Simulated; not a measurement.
Runs of the program on EuAl2Ge2. Symmetry: P-3m1, No. 164, trigonal system. The conventional cell has a = 4.214 Å, b = 4.214 Å, c = 7.320 Å, α = 90.00°, β = 90.00°, γ = 120.00°. Around Eu (site symmetry -3m) lie 6 Ge at 3.13 Å and 6 Al at 3.60 Å. Ge (site symmetry 3m) has 4 Al at 2.53 to 2.71 Å as nearest neighbours. Al (site symmetry 3m) is surrounded by 4 Ge at 2.53 to 2.71 Å.

```tsv
task	level	spin	cell	k mesh	points for each segment of the path	gap on the mesh (eV)	pressure (GPa)	moment (μB)	relaxed volume (Å³/atom)	largest force (eV/Å)
band structure	PBEsol	non-collinear, ferromagnetic start, SOC	as given	5 × 5 × 3	14	none	-2.7	6.87	-	(a)
band structure	RPBE	collinear, ferromagnetic start	as given	7 × 7 × 4	14	none	1.8	6.90	-	0.38
relaxation of cell and atoms	PBEsol	collinear, ferromagnetic start	relaxed	7 × 7 × 4	-	-	0.0	6.83	21.38	-
relaxation of cell and atoms	PBEsol+D4	collinear, ferromagnetic start	relaxed	7 × 7 × 4	-	-	0.0	6.83	20.94	-
relaxation of cell and atoms	BLYP+D4	collinear, ferromagnetic start	relaxed	7 × 7 × 4	-	-	0.0	6.84	(b)	-
relaxation of cell and atoms	PBEsol+D3(BJ)	collinear, ferromagnetic start	relaxed	7 × 7 × 4	-	none	0.0	6.83	20.55	-
relaxation of cell and atoms	revPBE+D4	collinear, ferromagnetic start	relaxed	7 × 7 × 4	-	-	0.0	6.84	21.52	-
relaxation of cell and atoms	BLYP+D3(BJ)	collinear, ferromagnetic start	relaxed	7 × 7 × 4	-	-	0.0	6.84	21.40	-
```

Alike in all rows: potentials or basis built-in PAW; cutoff (eV) 420; smearing fermi-dirac 0.05 eV.

Q: Estimate the missing entries.

A: (a) 0.30; (b) 21.98.

Caveats: without U or exact exchange the f levels are misplaced, which can close gaps and shift moments and volumes; the PAW data sets come from PBE, with cores solved anew for the run's functional, which leaves a small shift of forces and pressure; spin-orbit coupling is left out, which moves the levels of the heavy elements (some runs); the plane-wave basis is chosen anew once the cell has moved, so the energies of steps on either side of that aren't comparable (some runs); the thresholds are loose for stress (some runs); pairwise dispersion overbinds metals, which lowers pressure and volume (some runs).

A k mesh can miss the band edges, and rows without SOC leave out spin-orbit coupling on Eu, Ge.

A gap of «none» marks a metal or a gap under the smearing width.

Runs at the PBE level aren't shown here.

Run times: 8 timed runs behind this (inputs of 5 atoms) took 14 s to 4.4 min of wall time each (median 22 s), on 2 threads of various AMD EPYC and Intel Xeon processors. Among them: PBEsol+D4 cell relaxation, 14 s; PBEsol+D3(BJ) cell relaxation, 15 s; revPBE+D4 cell relaxation, 21 s; RPBE band structure, 22 s; PBEsol cell relaxation, 26 s; PBEsol band structure with spin-orbit coupling, 4.4 min. Launch command: `dft run input.yaml --threads 2 --pin off --max-ram 5632MiB --backend cpu --events-out ev --progress --plain --runs-dir out`. Each time covers all that its run computed. The hosts were shared, so the times are rough. The program was a development build.
